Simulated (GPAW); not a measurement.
# ZnS2 (Pa-3) in GPAW: equation of state with LDA

Aim: the equation of state of ZnS2 with LDA.

Program: GPAW 26.7.0. These are calculated values, not measurements. Logs are shortened: lines on timing, memory, paths and dates and some standing lists are left out, and cuts for length are marked. The log counts tension as positive stress, the text compression.

### Step 1. The crystal as given

The structure is cubic, space group Pa-3 (No. 205). The conventional cell has a = 5.945 Å, b = 5.945 Å, c = 5.945 Å, α = 90.00°, β = 90.00°, γ = 90.00°. Zn (site symmetry -3) has 6 S at 2.52 Å as nearest neighbours. S (site symmetry 3) has 1 S at 2.06 Å as nearest neighbours.

The cell comes from a database or a generator and needn't be the stable form of this composition.

### Step 2. Equation of state, LDA

Contents of run.py:

```python
from ase import Atoms
from ase.eos import EquationOfState
from ase.io import Trajectory
from ase.units import GPa
from gpaw import GPAW, PW

atoms = Atoms(['Zn', 'Zn', 'Zn', 'Zn', 'S', 'S', 'S', 'S', 'S', 'S', 'S', 'S'],
              cell=[[5.94543046, 0.0, 0.0],
                    [0.0, 5.94543046, 0.0],
                    [0.0, 0.0, 5.94543046]],
              scaled_positions=[[0.0, 0.0, 0.0],
                                [0.0, 0.5, 0.5],
                                [0.5, 0.0, 0.5],
                                [0.5, 0.5, 0.0],
                                [0.39975361, 0.39975361, 0.39975361],
                                [0.60024639, 0.89975361, 0.10024639],
                                [0.10024639, 0.60024639, 0.89975361],
                                [0.89975361, 0.10024639, 0.60024639],
                                [0.60024639, 0.60024639, 0.60024639],
                                [0.39975361, 0.10024639, 0.89975361],
                                [0.89975361, 0.39975361, 0.10024639],
                                [0.10024639, 0.89975361, 0.39975361]],
              pbc=True)

traj = Trajectory('eos.traj', 'w')
volumes, energies = [], []
for x in [0.94, 0.96, 0.98, 1.0, 1.02, 1.04, 1.06]:
    a = atoms.copy()
    a.set_cell(atoms.cell * x**(1 / 3), scale_atoms=True)
    calc = GPAW(mode=PW(600),
                xc='LDA',
                kpts={'size': (4, 4, 4), 'gamma': True},
                occupations={'name': 'fermi-dirac', 'width': 0.05},
                nbands=76,
                convergence={'density': 1e-05, 'energy': 1e-05},
                maxiter=150,
                txt=f'eos-{x:.2f}.txt')
    a.calc = calc
    energies.append(a.get_potential_energy(force_consistent=True))
    volumes.append(a.get_volume())
    p = -a.get_stress()[:3].mean() / GPa
    calc.write(f'eos-{x:.2f}.gpw')
    traj.write(a)
    print(f'{x:.2f} {volumes[-1]:10.4f} A^3 {energies[-1]:14.6f} eV {p:9.3f} GPa', flush=True)

v0, e0, B = EquationOfState(volumes, energies, eos='birchmurnaghan').fit()
print(f'V0 = {v0:.4f} A^3, E0 = {e0:.6f} eV, B0 = {B / GPa:.2f} GPa')
```

Potentials or basis: the program's PAW data sets (release 1.2.1) made for this functional, pw.

Command:

```sh
$ OMP_NUM_THREADS=1 python run.py
```

The program printed:

```text
__  _  _
 | _ |_)|_||  |
 |__||  | ||/\| - 26.7.0

Input parameters:
  mode=PW(ecut=600.0),
  convergence={'density': 1e-05, 'energy': 1e-05},
  kpts=MonkhorstPack(size=(4, 4, 4), gamma=True),
  maxiter=150,
  nbands=76,
  occupations=Occupations(name='fermi-dirac', width=0.05),
  xc=XC(name='LDA')

Diagonalizing LCAO Hamiltonian
Converting LCAO to pw mode
     .-------------.
    /|             |
   / S             |
  /  |             |
 *   | S    S      |
 |   |S            |
 | Zn|        S    |
 |   .--S----S-----.
 |  /   Zn        /
 | /      Zn   S /
 |/             /
 Zn------------*

Atoms  # Å, Bohr magnetons
|    | symbol |        x |        y |        z |    initial magnetic moments |
|----|--------|----------|----------|----------|-----------------------------|
|  0 |     Zn | 0.000000 | 0.000000 | 0.000000 | ( 0.0000,  0.0000,  0.0000) |
|  1 |     Zn | 0.000000 | 2.912031 | 2.912031 | ( 0.0000,  0.0000,  0.0000) |
|  2 |     Zn | 2.912031 | 0.000000 | 2.912031 | ( 0.0000,  0.0000,  0.0000) |
|  3 |     Zn | 2.912031 | 2.912031 | 0.000000 | ( 0.0000,  0.0000,  0.0000) |
|  4 |      S | 2.328189 | 2.328189 | 2.328189 | ( 0.0000,  0.0000,  0.0000) |
|  5 |      S | 3.495872 | 5.240220 | 0.583841 | ( 0.0000,  0.0000,  0.0000) |
|  6 |      S | 0.583841 | 3.495872 | 5.240220 | ( 0.0000,  0.0000,  0.0000) |
|  7 |      S | 5.240220 | 0.583841 | 3.495872 | ( 0.0000,  0.0000,  0.0000) |
|  8 |      S | 3.495872 | 3.495872 | 3.495872 | ( 0.0000,  0.0000,  0.0000) |
|  9 |      S | 2.328189 | 0.583841 | 5.240220 | ( 0.0000,  0.0000,  0.0000) |
| 10 |      S | 5.240220 | 2.328189 | 0.583841 | ( 0.0000,  0.0000,  0.0000) |
| 11 |      S | 0.583841 | 5.240220 | 2.328189 | ( 0.0000,  0.0000,  0.0000) |

Unit cell  # Å
| periodic |        x |        y |        z |  lengths |    angles |
|----------|----------|----------|----------|----------|-----------|
|      yes | 5.824061 | 0.000000 | 0.000000 | 5.824061 | 90.000000 |
|      yes | 0.000000 | 5.824061 | 0.000000 | 5.824061 | 90.000000 |
|      yes | 0.000000 | 0.000000 | 5.824061 | 5.824061 | 90.000000 |

Number of symmetries: 6
Symmetry operations  # r_c * U_cc + t_c -> r_c
|   | kind |            matrix            |
|---|------|------------------------------|
| 0 |  E   |  1, 0, 0,  0, 1, 0,  0, 0, 1 |
| 1 |  C3  |  0, 1, 0,  0, 0, 1,  1, 0, 0 |
| 2 |  C3  |  0, 0, 1,  1, 0, 0,  0, 1, 0 |
| 3 |  S6  |  0, 0,-1, -1, 0, 0,  0,-1, 0 |
| 4 |  S6  |  0,-1, 0,  0, 0,-1, -1, 0, 0 |
| 5 |  i   | -1, 0, 0,  0,-1, 0,  0, 0,-1 |

BZ-sampling:
  Number of BZ points: 64
  Number of IBZ points: 14

  Monkhorst-Pack size: [4, 4, 4]
  Monkhorst-Pack shift: [0.125, 0.125, 0.125]

K-points  # in reciprocal-cell coordinates
|     |                                coordinates |     weight |
|-----|--------------------------------------------|------------|
|   0 | (  0.00000000,   0.00000000,   0.00000000) | 0.01562500 |
|   1 | (  0.25000000,   0.00000000,  -0.25000000) | 0.09375000 |
|   2 | (  0.25000000,   0.00000000,   0.00000000) | 0.09375000 |
|   3 | (  0.25000000,   0.25000000,  -0.25000000) | 0.09375000 |
|   4 | (  0.25000000,   0.25000000,   0.00000000) | 0.09375000 |
|   5 | (  0.25000000,   0.25000000,   0.25000000) | 0.03125000 |
|   6 | (  0.50000000,   0.00000000,   0.00000000) | 0.04687500 |
|   7 | (  0.50000000,   0.00000000,   0.25000000) | 0.09375000 |
|   8 | (  0.50000000,   0.25000000,  -0.25000000) | 0.09375000 |
|   9 | (  0.50000000,   0.25000000,   0.00000000) | 0.09375000 |
| ... |                                            |            |
|  13 | (  0.50000000,   0.50000000,   0.50000000) | 0.01562500 |

Plane wave coefficients: 6704
Cutoff: 600.0 eV

Spin-components: 1 (collinear spins)
Bands:           76
Projectors:      64
Spin-degeneracy: 2
Datatype:        complex128

Parallelization:
  kpt:    1
  domain: 1
  band:   1

Density:
  Valence electrons: 96.0
  Components: 1
  Grid points: [35 35 35]
  Charge: 0.0  # |e|

Potential:
  Grid points: [35 35 35]

species:
  Zn:
    name:    Zinc
    Z:       30.0
    valence: 12
    core:    18
    charge:  0.0  # [|e|]
    compensation charges:
      type: gauss
      rc: 0.37  # [Å]
      lmax: 2
    cutoffs:
      filter: 2.14  # [Å]
      core: 2.28  # [Å]
    projectors
    | kind |    occ | energy [eV] | rcut [Å] |
    |------|--------|-------------|----------|
    |   4s |  2.000 |      -6.218 |    1.286 |
    |   4p |  0.000 |      -1.230 |    1.270 |
    |   3d | 10.000 |     -10.426 |    1.180 |
    |    s |        |      20.994 |    1.286 |
    |    p |        |      25.981 |    1.270 |
    |    d |        |      16.786 |    1.180 |

    Using partial waves for Zn as LCAO basis

  S:
    name:    Sulfur
    Z:       16.0
    valence: 6
    core:    10
    charge:  0.0  # [|e|]
    compensation charges:
      type: gauss
      rc: 0.24  # [Å]
      lmax: 2
    cutoffs:
      filter: 1.77  # [Å]
      core: 1.66  # [Å]
    projectors
    | kind |    occ | energy [eV] | rcut [Å] |
    |------|--------|-------------|----------|
    |   3s |  2.000 |     -17.278 |    0.974 |
    |   3p |  4.000 |      -7.106 |    0.979 |
    |    s |        |       9.933 |    0.974 |
    |    p |        |      20.105 |    0.979 |
    |    d |        |       0.000 |    0.900 |

    Using partial waves for S as LCAO basis

Reference energy: -281748.278362  # eV

eigensolver:
  PPCG
  Converge bands: occupied
  niter=2

density mixing:
  MSR1-Mixer
  Pratt-step length: 0.05
  Maximum mixing coefficient: 0.75
  Old densities: 10
  SVD Regularization: 0.005
  Good broyden scale: 1.0
  Trust region scale: 1.0
  Backstep threshold: 4.0
  History deletion threshold: 6.0
  Fourier metric: weight=20.0, sigma=0.015

occupation numbers:
  Fermi-Dirac:
    width: 0.0500  # eV

poisson solver:
  ecut: 4800.0  # eV

xc functional:
  name: None

convergence criteria:
- Maximum integral of absolute [dens]ity change: 1e-05 electrons / valence electron
- Maximum [total energy] change in last 3 cyles: 1e-05 eV / valence electron
- Maximum integral of absolute [eigenst]ate change: 4e-08 eV^2 / valence electron
maximum number of iterations: 150

SCF iterations
|iter     | |      energy | eigst |  dens |
|---------|-|-------------|-------|-------|
|iter:   1| |  -50.849400 | +1.02 |       |
|iter:   2| |  -51.473466 | +0.11 | -1.19 |
|iter:   3| |  -51.622724 | -0.61 | -1.23 |
|iter:   4| |  -50.621164 | -1.09 | -1.42 |
|iter:   5| |  -50.572521 | -1.41 | -1.74 |
|iter:   6| |  -50.573803 | -2.61 | -2.54 |
|iter:   7| |  -50.574122 | -3.65 | -2.88 |
|iter:   8| |  -50.574091c| -4.68 | -3.59 |
|iter:   9| |  -50.574091c| -5.35 | -4.09 |
|iter:  10| |  -50.574091c| -6.32 | -4.53 |
|iter:  11| |  -50.574091c| -7.49c| -5.06c|

Converged in 11 steps
Energy contributions relative to reference atoms: (reference = -281748.278362)

Energy contributions:
  Kinetic:          74.674711
  Coulomb:         -58.851435
  Zero:              0.456054
  External:          0.000000
  Xc:              -66.853421
  Entropy:          -0.000001
  Spinorbit:         0.000000
  ----------------------------
  Free energy:     -50.574092
  Extrapolated:    -50.574091

dipole moment: (-22.053853, -22.053853, -22.053853)  # |e|*Ang

Fermi level: 7.644
Eigenvalues  # (at kpt = [0.000, 0.000, 0.000])
| band index |      eig [eV] | occ [0-2] |
|------------|---------------|-----------|
|          0 |        -9.801 |     2.000 |
|        ... |               |           |
|         40 |         3.104 |     2.000 |
|         41 |         3.104 |     2.000 |
|         42 |         3.104 |     2.000 |
|         43 |         6.193 |     2.000 |
|         44 |         6.193 |     2.000 |
|         45 |         6.193 |     2.000 |
[... 8 lines left out ...]
|         54 |        11.832 |     0.000 |
|         55 |        11.832 |     0.000 |
|        ... |               |           |
|         75 |        17.477 |     0.000 |

Gap: 1.308 eV
Transition (v -> c):
  (s=0, k=0, n=47, [0.00, 0.00, 0.00]) -> (s=0, k=5, n=48, [0.25, 0.25, 0.25])
Direct/indirect transitions are different
Direct gap: 1.534 eV
Transition at: (s=0, k=0, n=47, [0.00, 0.00, 0.00])

Stress tensor  # eV/Ang^3
|         x |         y |         z |
|-----------|-----------|-----------|
| -0.006059 |  0.000000 |  0.000000 |
|  0.000000 | -0.006059 |  0.000000 |
|  0.000000 |  0.000000 | -0.006059 |

# Writing to eos-0.94.gpw (mode='')
```

Run time: 24 min. Hardware: 1 thread of Arm Neoverse V1, shared host; peak memory 0.82 GiB.

Results:

* Equilibrium volume: 16.64 Å³/atom
* Bulk modulus at fixed shape and positions: 98 GPa
* Pressure derivative of the bulk modulus: 4.5

Energy against volume, from the lowest point:
```
volume (Å³/atom)  energy (meV/atom)
          16.463               0.03
          16.813               0.00
          17.163               4.22
          17.513              12.23
          17.864              23.60
          18.214              38.01
          18.564              55.07
```

Caveat: the cell was scaled at fixed shape and fractional positions, which overstates the stiffness of a crystal with free parameters, most of all of layers and chains.
